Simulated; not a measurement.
# Field gradients at the nuclei in ScF₃

The cell is an entry of the Crystallography Open Database (COD; perhaps a calculated or model structure), ions relaxed with PBE at fixed cell.

Space group R-3c:H (No. 167); a = 5.2444, c = 14.1092 Å, γ = 120.00°.

| site | Wyckoff | site symmetry | x | y | z |
| --- | --- | --- | --- | --- | --- |
| Sc | 6b | -3. | 0.0000 | 0.0000 | 0.0000 |
| F | 18e | .2 | 0.9550 | 0.2883 | 0.9167 |

One atom of each set is listed; the run and its k-mesh use a cell of 8 atoms with edges of 5.59, 5.59, 5.59 Å.

Computed with an electronic-structure code: DFT, PBE, plane waves and PAW, scalar-relativistic, 420 eV cutoff, Γ-centred 8×8×8 k-points, Fermi–Dirac smearing 0.01 eV.

Conventions: |V_zz| ≥ |V_yy| ≥ |V_xx|, η = (V_xx − V_yy)/V_zz, C_Q = eQV_zz/h.

⁴⁵Sc: I = 7/2, Q = -220.0 mb. Q values from Pyykkö, Mol. Phys. 116, 1328 (2018).

```
site  atoms                 first shell  V_zz (10²¹ V/m²)     η  C_Q (MHz)
  Sc      2               6 F at 2.02 Å             -0.38  0.00       2.03
   F      6  2 Sc at 2.02 Å, angle 143°              5.37  0.21          –
```

An axis of threefold or higher order runs through Sc, so V_zz lies along it and η is zero. At F V_zz runs parallel to the line that joins its two neighbours (within 1°).

F has no stable isotope with a ground-state quadrupole moment in the table, so no C_Q is given.

The relaxation (4 steps) took 59 s of wall time (59 s of CPU time) and 0.54 GiB at its peak, on 1 thread of Arm Neoverse V1 (aarch64; 8 cores open to the job, memory cap 3.0 GiB, no GPU), a shared host with a load of 0.6 a core.
